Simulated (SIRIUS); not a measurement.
# Ag2S (Fm-3m) in SIRIUS: reference runs, part 4 of 4

SIRIUS 7.12.0.

## Step 8: Equation of state, PBEsol, 21.54 Å³/atom (volume scaled by 1.06)

sirius.json

```json
{
  "control": {
    "processing_unit": "cpu",
    "std_evp_solver_name": "lapack",
    "gen_evp_solver_name": "lapack",
    "verbosity": 2,
    "print_forces": false,
    "ortho_rf": true,
    "use_second_variation": true,
    "rmt_max": 3.0,
    "num_bands_to_print": 24,
    "save_wf": true
  },
  "parameters": {
    "electronic_structure_method": "full_potential_lapwlo",
    "xc_functionals": ["XC_GGA_X_PBE_SOL", "XC_GGA_C_PBE_SOL"],
    "core_relativity": "dirac",
    "valence_relativity": "iora",
    "num_fv_states": 37,
    "smearing": "fermi_dirac",
    "smearing_width": 0.0018374661,
    "pw_cutoff": 20,
    "gk_cutoff": 3.46,
    "lmax_apw": 10,
    "lmax_rho": 8,
    "lmax_pot": 8,
    "num_mag_dims": 0,
    "auto_rmt": 0,
    "ngridk": [7, 7, 7],
    "shiftk": [0, 0, 0],
    "num_dft_iter": 80,
    "energy_tol": 1e-07,
    "density_tol": 1e-05,
    "use_symmetry": true
  },
  "settings": {"tol_ne": 1e-10},
  "iterative_solver": {"type": "exact"},
  "mixer": {"type": "anderson", "beta": 0.5, "max_history": 8},
  "unit_cell": {
    "lattice_vectors": [[0.0, 6.0192656756, 6.0192656756], [6.0192656756, 0.0, 6.0192656756], [6.0192656756, 6.0192656756, 0.0]],
    "atom_types": ["Ag", "S"],
    "atom_files": {"Ag": "Ag.json", "S": "S.json"},
    "atoms": {"Ag": [[0.25, 0.25, 0.25], [0.75, 0.75, 0.75]], "S": [[0.0, 0.0, 0.0]]}
  }
}
```

Ag.json

```json
{
  "name": "silver",
  "symbol": "Ag",
  "number": 47,
  "mass": 107.8682,
  "rmin": 1e-06,
  "rmt": 2.54,
  "nrmt": 800,
  "rinf": 15.52,
  "core": "1s2s2p3s3p3d",
  "valence": [
    {"basis": [{"enu": -0.06, "dme": 0, "n": 0, "auto": 0}, {"enu": -0.06, "dme": 1, "n": 0, "auto": 0}]},
    {"l": 0, "n": 1, "basis": [{"enu": 0.04, "dme": 0, "n": 0, "auto": 0}]},
    {"l": 1, "n": 2, "basis": [{"enu": 0.04, "dme": 0, "n": 0, "auto": 0}]},
    {"l": 2, "n": 3, "basis": [{"enu": 0.0351, "dme": 0, "n": 0, "auto": 0}]},
    {"l": 3, "n": 4, "basis": [{"enu": 0.04, "dme": 0, "n": 0, "auto": 0}]}
  ],
  "lo": [
    {"l": 0, "basis": [{"enu": 0.04, "dme": 0, "n": 0, "auto": 0}, {"enu": 0.04, "dme": 1, "n": 0, "auto": 0}]},
    {
      "l": 0,
      "basis": [{"enu": -3.2697, "dme": 0, "n": 4, "auto": 1}, {"enu": -3.2697, "dme": 1, "n": 4, "auto": 1}]
    },
    {
      "l": 0,
      "basis": [{"enu": -3.2697, "dme": 1, "n": 4, "auto": 1}, {"enu": 0.04, "dme": 0, "n": 0, "auto": 0}]
    },
    {"l": 0, "basis": [{"enu": 0.04, "dme": 0, "n": 0, "auto": 0}, {"enu": 2.52, "dme": 0, "n": 0, "auto": 0}]},
    {"l": 1, "basis": [{"enu": 0.04, "dme": 0, "n": 0, "auto": 0}, {"enu": 0.04, "dme": 1, "n": 0, "auto": 0}]},
    {
      "l": 1,
      "basis": [{"enu": -1.9395, "dme": 0, "n": 4, "auto": 1}, {"enu": -1.9395, "dme": 1, "n": 4, "auto": 1}]
    },
    {
      "l": 1,
      "basis": [{"enu": -1.9395, "dme": 1, "n": 4, "auto": 1}, {"enu": 0.04, "dme": 0, "n": 0, "auto": 0}]
    },
    {"l": 1, "basis": [{"enu": 0.04, "dme": 0, "n": 0, "auto": 0}, {"enu": 2.892, "dme": 0, "n": 0, "auto": 0}]},
    {
      "l": 2,
      "basis": [{"enu": 0.0351, "dme": 0, "n": 0, "auto": 0}, {"enu": 0.0351, "dme": 1, "n": 0, "auto": 0}]
    },
    {
      "l": 2,
      "basis": [{"enu": 0.0351, "dme": 1, "n": 0, "auto": 0}, {"enu": 0.0351, "dme": 2, "n": 0, "auto": 0}]
    },
    {
      "l": 2,
      "basis": [{"enu": 0.0351, "dme": 0, "n": 0, "auto": 0}, {"enu": 2.4531, "dme": 0, "n": 0, "auto": 0}]
    },
    {"l": 3, "basis": [{"enu": 0.04, "dme": 0, "n": 0, "auto": 0}, {"enu": 0.04, "dme": 1, "n": 0, "auto": 0}]},
    {"l": 3, "basis": [{"enu": 0.04, "dme": 0, "n": 0, "auto": 0}, {"enu": 2.737, "dme": 0, "n": 0, "auto": 0}]}
  ],
  "free_atom": [... radial grid and density of the free atom, the start of the SCF ...]
}
```

S.json

```json
{
  "name": "sulphur",
  "symbol": "S",
  "number": 16,
  "mass": 32.065,
  "rmin": 1e-06,
  "rmt": 2.29,
  "nrmt": 800,
  "rinf": 13.52,
  "core": "1s2s",
  "valence": [
    {"basis": [{"enu": -0.06, "dme": 0, "n": 0, "auto": 0}, {"enu": -0.06, "dme": 1, "n": 0, "auto": 0}]},
    {"l": 0, "n": 1, "basis": [{"enu": -0.0966, "dme": 0, "n": 0, "auto": 0}]},
    {"l": 1, "n": 2, "basis": [{"enu": 0.04, "dme": 0, "n": 0, "auto": 0}]},
    {"l": 2, "n": 3, "basis": [{"enu": 0.04, "dme": 0, "n": 0, "auto": 0}]},
    {"l": 3, "n": 4, "basis": [{"enu": 0.04, "dme": 0, "n": 0, "auto": 0}]}
  ],
  "lo": [
    {
      "l": 0,
      "basis": [{"enu": -0.0966, "dme": 0, "n": 0, "auto": 0}, {"enu": -0.0966, "dme": 1, "n": 0, "auto": 0}]
    },
    {
      "l": 0,
      "basis": [{"enu": -0.0966, "dme": 1, "n": 0, "auto": 0}, {"enu": -0.0966, "dme": 2, "n": 0, "auto": 0}]
    },
    {
      "l": 0,
      "basis": [{"enu": -0.0966, "dme": 0, "n": 0, "auto": 0}, {"enu": 2.1917, "dme": 0, "n": 0, "auto": 0}]
    },
    {"l": 1, "basis": [{"enu": 0.04, "dme": 0, "n": 0, "auto": 0}, {"enu": 0.04, "dme": 1, "n": 0, "auto": 0}]},
    {
      "l": 1,
      "basis": [{"enu": -5.4482, "dme": 0, "n": 2, "auto": 1}, {"enu": -5.4482, "dme": 1, "n": 2, "auto": 1}]
    },
    {
      "l": 1,
      "basis": [{"enu": -5.4482, "dme": 1, "n": 2, "auto": 1}, {"enu": 0.04, "dme": 0, "n": 0, "auto": 0}]
    },
    {"l": 1, "basis": [{"enu": 0.04, "dme": 0, "n": 0, "auto": 0}, {"enu": 3.5487, "dme": 0, "n": 0, "auto": 0}]},
    {"l": 2, "basis": [{"enu": 0.04, "dme": 0, "n": 0, "auto": 0}, {"enu": 0.04, "dme": 1, "n": 0, "auto": 0}]},
    {"l": 2, "basis": [{"enu": 0.04, "dme": 1, "n": 0, "auto": 0}, {"enu": 0.04, "dme": 2, "n": 0, "auto": 0}]},
    {"l": 2, "basis": [{"enu": 0.04, "dme": 0, "n": 0, "auto": 0}, {"enu": 3.0148, "dme": 0, "n": 0, "auto": 0}]},
    {"l": 3, "basis": [{"enu": 0.04, "dme": 0, "n": 0, "auto": 0}, {"enu": 0.04, "dme": 1, "n": 0, "auto": 0}]}
  ],
  "free_atom": [... radial grid and density of the free atom, the start of the SCF ...]
}
```

sirius_start.json

```json
{
  "control": {
    "processing_unit": "cpu",
    "std_evp_solver_name": "lapack",
    "gen_evp_solver_name": "lapack",
    "verbosity": 1,
    "print_forces": false,
    "ortho_rf": true,
    "use_second_variation": true,
    "rmt_max": 3.0,
    "num_bands_to_print": 24,
    "save_wf": false
  },
  "parameters": {
    "electronic_structure_method": "full_potential_lapwlo",
    "xc_functionals": ["XC_LDA_X", "XC_LDA_C_PW"],
    "core_relativity": "dirac",
    "valence_relativity": "iora",
    "num_fv_states": 37,
    "smearing": "fermi_dirac",
    "smearing_width": 0.0055123983,
    "pw_cutoff": 20,
    "gk_cutoff": 2.77,
    "lmax_apw": 10,
    "lmax_rho": 8,
    "lmax_pot": 8,
    "num_mag_dims": 0,
    "auto_rmt": 0,
    "ngridk": [3, 3, 3],
    "shiftk": [0, 0, 0],
    "num_dft_iter": 30,
    "energy_tol": 0.01,
    "density_tol": 0.05,
    "use_symmetry": true
  },
  "settings": {"tol_ne": 1e-10},
  "iterative_solver": {"type": "exact"},
  "mixer": {"type": "anderson", "beta": 0.5, "max_history": 8},
  "unit_cell": {
    "lattice_vectors": [[0.0, 6.0192656756, 6.0192656756], [6.0192656756, 0.0, 6.0192656756], [6.0192656756, 6.0192656756, 0.0]],
    "atom_types": ["Ag", "S"],
    "atom_files": {"Ag": "Ag.json", "S": "S.json"},
    "atoms": {"Ag": [[0.25, 0.25, 0.25], [0.75, 0.75, 0.75]], "S": [[0.0, 0.0, 0.0]]}
  }
}
```

Command:

```
$ OMP_NUM_THREADS=1 sirius.scf --input=sirius_start.json --output=start.json
$ OMP_NUM_THREADS=1 sirius.scf --input=sirius.json --output=output.json --task=1
```

It took 80 s on 1 thread of Arm Neoverse V1, shared host; peak memory 0.54 GiB.

Results (log left out):

| Property | Result |
| --- | --- |
| Free energy | -300091.1337 eV |
| Band gap on the k mesh | none (metal or under the smearing width) |
| All electrons inside the program's atomic spheres | Ag 45.70; S 14.63 (radii Ag 2.54, S 2.29 bohr) |

## Step 9: Equation of state, PBEsol

Potentials or basis: all-electron FP-LAPW, apw+lo standard.

No new run: the results of the series are fitted here.

Results:

* Equilibrium volume: 18.78 Å³/atom (rough: see the caveat)
* Bulk modulus: 80 GPa (rough)

Energy against volume, from the lowest point:
```tsv
volume (Å³/atom)	energy (meV/atom)
19.106	0.00
19.512	5.53
19.919	13.70
20.325	25.86
20.732	40.45
21.138	56.86
21.545	75.99
```

Caveat: the minimum lies near or beyond the end of the volumes run; the basis cutoff falls short for Ag, Pd and Pb here, so volumes come out up to a per cent or two small and moduli rough.
